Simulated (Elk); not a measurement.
# LuN with the speed of light scaled

```yaml
crystal:
  lattice:
    - [0.00000, 2.38300, 2.38300]
    - [2.38300, 0.00000, 2.38300]
    - [2.38300, 2.38300, 0.00000]
  atoms:
    - { symbol: Lu, position: [0.00000, 0.00000, 0.00000] }
    - { symbol: N, position: [0.50000, 0.50000, 0.50000] }
```

The cell is entry 9008670 of the Crystallography Open Database, unrelaxed.

All numbers are PBE results (scalar-relativistic) from Elk 11.2.3 (with local patches), with a Γ-centred 11×11×11 k mesh, Fermi–Dirac smearing of 0.054 eV, R·Kmax = 7.5, lmax = 8, sphere radii Lu 2.60, N 1.67 bohr, no spin polarisation. Methods: all-electron APW+lo with Dirac cores.

Spin–orbit coupling is left out of the bands (the Dirac cores keep it), which matters for the heavy atoms. Elk's basis wasn't converged run by run.

The speed of light is multiplied by the factor in the first column at a fixed cell: 100 is the non-relativistic limit, and factors under 1 make relativity stronger than in nature. Core levels are depths below the Fermi level (valence top where gapped); d and s states are counted within 12 eV under the Fermi level.

```tsv
c/c0	N(EF), interpolated DOS (states/eV/atom)	Lu 4s (eV)	Lu 4p splitting (eV)	centre of filled d (eV)	filled s in the sphere (e)	sphere electrons − Z, Lu
1	0.02	478.5	54.25	-2.42	?	-1.923
1.15	0.01	457.7	38.81	-2.34	0.15	-1.918
1.3	0.02	444.7	29.30	?	0.15	-1.915
100	0.02	403.8	0.00	-2.27	?	-1.904
```

Question: Give the missing entry: row "1", column "filled s in the sphere (e)".

Answer: 0.17.

Question: Give the missing entry: row "100", column "filled s in the sphere (e)".

Answer: 0.13.

Question: Give the missing entry: row "1.3", column "centre of filled d (eV)".

Answer: -2.30.

Question: One more run gave N(EF), interpolated DOS (states/eV/atom) = 0.02, Lu 4s (eV) = 410.9, Lu 4p splitting (eV) = 4.98, centre of filled d (eV) = -2.27, filled s in the sphere (e) = 0.13, sphere electrons − Z, Lu = -1.906. By which factor was the speed of light scaled?

Answer: 3. The s level of the table deepens steadily as c falls, which places it among the rows.

Question: How does the Lu 4p splitting scale with c?

Answer: From c/c0 = 1 to 1.3 it falls from 54.25 to 29.30 eV, a power of c^-2.35. First-order theory gives c^−2; the excess comes from higher orders in (Z/c)², which pull the p1/2 state in.

Time and hardware: 5 timed runs behind this (inputs of 2 atoms) took 34 to 36 s of wall time each (median 34 s), on one thread of Arm Neoverse V1. Launch command: `OMP_NUM_THREADS=1 elk`. The hosts were shared with other jobs, which can slow a run.
